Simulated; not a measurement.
Input of a run:

File input.yaml:

```yaml
crystal:
  lattice:
    - [1.644982798, 0.9497312612, 5.3726182906]
    - [-1.644982798, 0.9497312612, 5.3726182906]
    - [0.0, -1.8994625224, 5.3726182906]
  atoms:
    - { symbol: Zr, position: [0.25093274, 0.25093274, 0.25093274] }
    - { symbol: Zr, position: [0.74906726, 0.74906726, 0.74906726] }
    - { symbol: "N", position: [0.5, 0.5, 0.5] }
    - { symbol: C, position: [0.0, 0.0, 0.0] }
hamiltonian:
  xc: r2scan
  pseudopotentials: { kind: paw }
kpoints:
  mp_grid: { grid: [9, 9, 9] }
  band_path:
    path:
      - [[0.0, 0.0, 0.0], [0.5, 0.0, 0.0], [0.5, 0.1874990153, -0.1874990153]]
      - [[0.8125009847, 0.5, 0.1874990153], [0.5, 0.5, 0.5], [0.0, 0.0, 0.0], [0.3437495077, 0.0, -0.3437495077]]
      - [[0.6562504923, 0.3437495077, 0.0], [0.5, 0.5, 0.0], [0.6562504923, 0.6562504923, 0.1874990153], [0.5, 0.5, 0.5]]
      - [[0.5, 0.0, 0.0], [0.8125009847, 0.3437495077, 0.3437495077]]
    npoints: 14
scf:
  occupations: { method: fermi_dirac, width: 0.05 }
  n_extra_bands: 10
output:
  forces: true
  stress: true
  eigenvalues: true
  fatbands: false
```

Potentials or basis: built-in PAW.

Run with:

```console
$ dft run input.yaml --threads 2 --pin off --max-ram 5632MiB --backend cpu --events-out ev --progress --plain --runs-dir out
```

**Question.** Estimate the largest force.

**Answer.** 0.013 eV/Å.

**Question.** Predict the pressure.

**Answer.** -0.2 GPa.

**Question.** Estimate the band gap on the k mesh.

**Answer.** None (metal or under the smearing width).

Forces on the atoms (eV/Å):
```
Zr   0.000  0.000  0.013
Zr   0.000  0.000 -0.013
N    0.000  0.000  0.000
C    0.000  0.000  0.000
```

Caveat: the PAW data sets come from PBE, with cores solved anew for the run's functional, which leaves a small shift of forces and pressure.

Time and hardware: a run of the r2SCAN band structure behind this (4 atoms in its input) took 11 s of wall time on 2 threads of Intel Xeon Platinum 8259CL (Skylake/Cascade Lake), with a peak memory of 0.58 GiB. The host was shared, so the time is rough. The program was a development build.
